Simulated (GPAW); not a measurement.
# KSe (Fm-3m) in GPAW: single point with PBE

Aim: the single point of KSe with PBE.

All numbers are computed with GPAW 26.7.0; they aren't measurements. Logs are shortened: lines on timing, memory, paths and dates and some standing lists are left out, and cuts for length are marked. The log counts tension as positive stress, the text compression.

## 1. The structure

The structure is cubic, space group Fm-3m (No. 225). Conventional cell: a = 6.745 Å, b = 6.745 Å, c = 6.745 Å, α = 90.00°, β = 90.00°, γ = 90.00°. Se (site symmetry m-3m) is surrounded by 6 K at 3.37 Å. K (site symmetry m-3m) has 6 Se at 3.37 Å as nearest neighbours.

The cell comes from a database or a generator and needn't be the stable form of this composition.

## 2. Single point, PBE

Contents of KSe.cif:

```cif
data_KSe
_cell_length_a 4.76973647
_cell_length_b 4.76973647
_cell_length_c 4.76973647
_cell_angle_alpha 60.00000000
_cell_angle_beta 60.00000000
_cell_angle_gamma 60.00000000
_space_group_name_H-M_alt 'P1'
_space_group_name_Hall 'P 1'
_space_group_IT_number 1
loop_
_space_group_symop_operation_xyz
'x,y,z'
loop_
_atom_site_label
_atom_site_type_symbol
_atom_site_symmetry_multiplicity
_atom_site_Wyckoff_symbol
_atom_site_fract_x
_atom_site_fract_y
_atom_site_fract_z
_atom_site_occupancy
Se1 Se 1 a 0.5000000000 0.5000000000 0.5000000000 1
K1 K 1 a 0.0000000000 0.0000000000 0.0000000000 1
```

Potentials or basis: GPAW PAW data sets (gpaw-data 1.2.1), pw.

Started as:

```bash
$ OMP_NUM_THREADS=1 gpaw run KSe.cif -p 'mode=PW(600),xc=PBE,kpts={size:(7,7,7),gamma:True},occupations={name:fermi-dirac,width:0.05},nbands=16,convergence={density:1e-05,energy:1e-05},maxiter=150,txt=gpaw.txt' --properties efs -w gs.gpw
```

The log of the run:

```text
__  _  _
 | _ |_)|_||  |
 |__||  | ||/\| - 26.7.0

Input parameters:
  mode=PW(ecut=600.0),
  convergence={'density': 1e-05, 'energy': 1e-05},
  kpts=MonkhorstPack(size=[7, 7, 7], gamma=True),
  maxiter=150,
  nbands=16,
  occupations=Occupations(name='fermi-dirac', width=0.05),
  xc=XC(name='PBE')

Diagonalizing LCAO Hamiltonian
Converting LCAO to pw mode

                     Se

       K

Atoms  # Å, Bohr magnetons
|   | symbol |        x |        y |        z |    initial magnetic moments |
|---|--------|----------|----------|----------|-----------------------------|
| 0 |     Se | 4.769736 | 2.753809 | 1.947237 | ( 0.0000,  0.0000,  0.0000) |
| 1 |      K | 0.000000 | 0.000000 | 0.000000 | ( 0.0000,  0.0000,  0.0000) |

Unit cell  # Å
| periodic |        x |        y |        z |  lengths |    angles |
|----------|----------|----------|----------|----------|-----------|
|      yes | 4.769736 | 0.000000 | 0.000000 | 4.769736 | 60.000000 |
|      yes | 2.384868 | 4.130713 | 0.000000 | 4.769736 | 60.000000 |
|      yes | 2.384868 | 1.376904 | 3.894474 | 4.769736 | 60.000000 |

Number of symmetries: 48
Symmetry operations  # r_c * U_cc + t_c -> r_c
|    | kind |            matrix            |
|----|------|------------------------------|
|  0 |  σ   |  1, 0, 0,  1, 0,-1,  1,-1, 0 |
|  1 |  C2  |  1, 0, 0,  1,-1, 0,  1, 0,-1 |
|  2 |  E   |  1, 0, 0,  0, 1, 0,  0, 0, 1 |
|  3 |  σ   |  1, 0, 0,  0, 0, 1,  0, 1, 0 |
|  4 |  C4  |  1, 0,-1,  1, 0, 0,  1,-1, 0 |
|  5 |  S6  |  1, 0,-1,  1,-1, 0,  1, 0, 0 |
|  6 |  σ   |  1, 0,-1,  0, 1,-1,  0, 0,-1 |
|  7 |  C3  |  1, 0,-1,  0, 0,-1,  0, 1,-1 |
|  8 |  S6  |  1,-1, 0,  1, 0, 0,  1, 0,-1 |
|  9 |  C4  |  1,-1, 0,  1, 0,-1,  1, 0, 0 |
| 10 |  C3  |  1,-1, 0,  0,-1, 1,  0,-1, 0 |
| 11 |  σ   |  1,-1, 0,  0,-1, 0,  0,-1, 1 |
| 12 |  σ   |  0, 1, 0,  1, 0, 0,  0, 0, 1 |
| 13 |  C4  |  0, 1, 0,  0, 1,-1, -1, 1, 0 |
| 14 |  C3  |  0, 1, 0,  0, 0, 1,  1, 0, 0 |
| 15 |  S6  |  0, 1, 0, -1, 1, 0,  0, 1,-1 |
| 16 |  C2  |  0, 1,-1,  1, 0,-1,  0, 0,-1 |
| 17 |  σ   |  0, 1,-1,  0, 1, 0, -1, 1, 0 |
| 18 |  S4  |  0, 1,-1,  0, 0,-1,  1, 0,-1 |
| 19 |  C4  |  0, 1,-1, -1, 1, 0,  0, 1, 0 |
| 20 |  C3  |  0, 0, 1,  1, 0, 0,  0, 1, 0 |
| 21 |  σ   |  0, 0, 1,  0, 1, 0,  1, 0, 0 |
| 22 |  S6  |  0, 0, 1,  0,-1, 1, -1, 0, 1 |
| 23 |  C4  |  0, 0, 1, -1, 0, 1,  0,-1, 1 |
| 24 |  S4  |  0, 0,-1,  1, 0,-1,  0, 1,-1 |
| 25 |  C3  |  0, 0,-1,  0, 1,-1,  1, 0,-1 |
| 26 |  C2  |  0, 0,-1,  0,-1, 0, -1, 0, 0 |
| 27 |  S6  |  0, 0,-1, -1, 0, 0,  0,-1, 0 |
| 28 |  S4  |  0,-1, 1,  1,-1, 0,  0,-1, 0 |
| 29 |  C4  |  0,-1, 1,  0, 0, 1, -1, 0, 1 |
| 30 |  C2  |  0,-1, 1,  0,-1, 0,  1,-1, 0 |
| 31 |  σ   |  0,-1, 1, -1, 0, 1,  0, 0, 1 |
| 32 |  C3  |  0,-1, 0,  1,-1, 0,  0,-1, 1 |
| 33 |  S6  |  0,-1, 0,  0, 0,-1, -1, 0, 0 |
| 34 |  S4  |  0,-1, 0,  0,-1, 1,  1,-1, 0 |
| 35 |  C2  |  0,-1, 0, -1, 0, 0,  0, 0,-1 |
| 36 |  C2  | -1, 1, 0,  0, 1, 0,  0, 1,-1 |
| 37 |  S6  | -1, 1, 0,  0, 1,-1,  0, 1, 0 |
| 38 |  S4  | -1, 1, 0, -1, 0, 1, -1, 0, 0 |
| 39 |  C3  | -1, 1, 0, -1, 0, 0, -1, 0, 1 |
| 40 |  S6  | -1, 0, 1,  0, 0, 1,  0,-1, 1 |
| 41 |  C2  | -1, 0, 1,  0,-1, 1,  0, 0, 1 |
| 42 |  C3  | -1, 0, 1, -1, 1, 0, -1, 0, 0 |
| 43 |  S4  | -1, 0, 1, -1, 0, 0, -1, 1, 0 |
| 44 |  C2  | -1, 0, 0,  0, 0,-1,  0,-1, 0 |
| 45 |  i   | -1, 0, 0,  0,-1, 0,  0, 0,-1 |
| 46 |  σ   | -1, 0, 0, -1, 1, 0, -1, 0, 1 |
| 47 |  C2  | -1, 0, 0, -1, 0, 1, -1, 1, 0 |

BZ-sampling:
  Number of BZ points: 343
  Number of IBZ points: 20

  Monkhorst-Pack size: [7, 7, 7]
  Monkhorst-Pack shift: [0, 0, 0]

K-points  # in reciprocal-cell coordinates
|     |                                coordinates |     weight |
|-----|--------------------------------------------|------------|
|   0 | (  0.00000000,   0.00000000,   0.00000000) | 0.00291545 |
|   1 | (  0.14285714,   0.14285714,   0.00000000) | 0.01749271 |
|   2 | (  0.14285714,   0.14285714,   0.14285714) | 0.02332362 |
|   3 | (  0.28571429,   0.14285714,   0.14285714) | 0.03498542 |
|   4 | (  0.28571429,   0.28571429,   0.00000000) | 0.01749271 |
|   5 | (  0.28571429,   0.28571429,   0.14285714) | 0.06997085 |
|   6 | (  0.28571429,   0.28571429,   0.28571429) | 0.02332362 |
|   7 | (  0.42857143,  -0.28571429,  -0.28571429) | 0.03498542 |
|   8 | (  0.42857143,   0.28571429,  -0.42857143) | 0.13994169 |
|   9 | (  0.42857143,   0.28571429,  -0.28571429) | 0.06997085 |
| ... |                                            |            |
|  19 | (  0.42857143,   0.42857143,   0.42857143) | 0.02332362 |

Plane wave coefficients: 2637
Cutoff: 600.0 eV

Spin-components: 1 (collinear spins)
Bands:           16
Projectors:      10
Spin-degeneracy: 2
Datatype:        complex128

Parallelization:
  kpt:    1
  domain: 1
  band:   1

Density:
  Valence electrons: 15.0
  Components: 1
  Grid points: [27 27 27]
  Charge: 0.0  # |e|

Potential:
  Grid points: [27 27 27]

species:
  Se:
    name:    Selenium
    Z:       34.0
    valence: 6
    core:    28
    charge:  0.0  # [|e|]
    compensation charges:
      type: gauss
      rc: 0.27  # [Å]
      lmax: 2
    cutoffs:
      filter: 1.77  # [Å]
      core: 2.67  # [Å]
    projectors
    | kind |    occ | energy [eV] | rcut [Å] |
    |------|--------|-------------|----------|
    |   4s |  2.000 |     -17.277 |    0.847 |
    |   4p |  4.000 |      -6.512 |    1.005 |
    |    s |        |       9.935 |    0.847 |
    |    p |        |      20.699 |    1.005 |
    |    d |        |       0.000 |    0.847 |

    Using partial waves for Se as LCAO basis

  K:
    name:    Potassium
    Z:       19.0
    valence: 9
    core:    10
    charge:  0.0  # [|e|]
    compensation charges:
      type: gauss
      rc: 0.35  # [Å]
      lmax: 2
    cutoffs:
      filter: 1.91  # [Å]
      core: 1.27  # [Å]
    projectors
    | kind |    occ | energy [eV] | rcut [Å] |
    |------|--------|-------------|----------|
    |   3s |  2.000 |     -35.338 |    1.122 |
    |   4s |  1.000 |      -2.319 |    1.122 |
    |   3p |  6.000 |     -18.813 |    1.106 |
    |    p |        |       8.398 |    1.106 |
    |    d |        |       0.000 |    0.937 |

    Using partial waves for K as LCAO basis

Reference energy: -82485.785349  # eV

eigensolver:
  PPCG
  Converge bands: occupied
  niter=2

density mixing:
  MSR1-Mixer
  Pratt-step length: 0.05
  Maximum mixing coefficient: 0.75
  Old densities: 10
  SVD Regularization: 0.005
  Good broyden scale: 1.0
  Trust region scale: 1.0
  Backstep threshold: 4.0
  History deletion threshold: 6.0
  Fourier metric: weight=20.0, sigma=0.015

occupation numbers:
  Fermi-Dirac:
    width: 0.0500  # eV

poisson solver:
  ecut: 4800.0  # eV

xc functional:
  name: PBE with 2 nearest neighbor stencil

convergence criteria:
- Maximum integral of absolute [dens]ity change: 1e-05 electrons / valence electron
- Maximum [total energy] change in last 3 cyles: 1e-05 eV / valence electron
- Maximum integral of absolute [eigenst]ate change: 4e-08 eV^2 / valence electron
maximum number of iterations: 150

SCF iterations
|iter     | |      energy | eigst |  dens |
|---------|-|-------------|-------|-------|
|iter:   1| |   -5.643498 | -0.22 |       |
|iter:   2| |   -5.631463 | -2.29 | -1.39 |
|iter:   3| |   -5.555636 | -2.16 | -1.41 |
|iter:   4| |   -5.556352 | -3.24 | -1.77 |
|iter:   5| |   -5.557287 | -4.30 | -2.15 |
|iter:   6| |   -5.557363 | -5.51 | -2.79 |
|iter:   7| |   -5.557365c| -6.98 | -3.63 |
|iter:   8| |   -5.557364c| -7.72c| -4.04 |
|iter:   9| |   -5.557364c| -8.48c| -5.13c|

Converged in 9 steps
Energy contributions relative to reference atoms: (reference = -82485.785349)

Energy contributions:
  Kinetic:           2.034494
  Coulomb:          -1.438050
  Zero:             -0.670325
  External:          0.000000
  Xc:               -5.454142
  Entropy:          -0.058681
  Spinorbit:         0.000000
  ----------------------------
  Free energy:      -5.586705
  Extrapolated:     -5.557364

dipole moment: (-34.765856, -20.072076, -14.193101)  # |e|*Ang

Fermi level: 0.528
Eigenvalues  # (at kpt = [0.000, 0.000, 0.000])
| band index |      eig [eV] | occ [0-2] |
|------------|---------------|-----------|
|          0 |       -28.013 |     2.000 |
|          1 |       -11.532 |     2.000 |
|          2 |       -11.532 |     2.000 |
|          3 |       -11.532 |     2.000 |
|          4 |       -10.162 |     2.000 |
|          5 |         0.839 |     0.004 |
|          6 |         0.839 |     0.004 |
|          7 |         0.839 |     0.004 |
|          8 |         4.278 |     0.000 |
|          9 |         7.168 |     0.000 |
|         10 |         7.168 |     0.000 |
|         11 |         7.168 |     0.000 |
|         12 |         8.008 |     0.000 |
|        ... |               |           |
|         15 |        14.603 |     0.000 |

No gap
No difference between direct/indirect transitions

Forces  # eV/Ang
|        x |       y |        z |
|----------|---------|----------|
| -0.00000 | 0.00000 | -0.00000 |  # Se   0
|  0.00000 | 0.00000 |  0.00000 |  # K    1

Stress tensor  # eV/Ang^3
|         x |         y |         z |
|-----------|-----------|-----------|
|  0.001074 | -0.000000 | -0.000000 |
| -0.000000 |  0.001074 |  0.000000 |
| -0.000000 | -0.000000 |  0.001074 |

# Writing to gs.gpw (mode='')
```

It took 16 s on 1 thread of Arm Neoverse V1, shared host; peak memory 0.17 GiB.

What came out:

```yaml
Free_energy: -5.5867 eV
Pressure: -0.2 GPa
Band_gap_on_the_k_mesh: none (metal or under the smearing width)
```
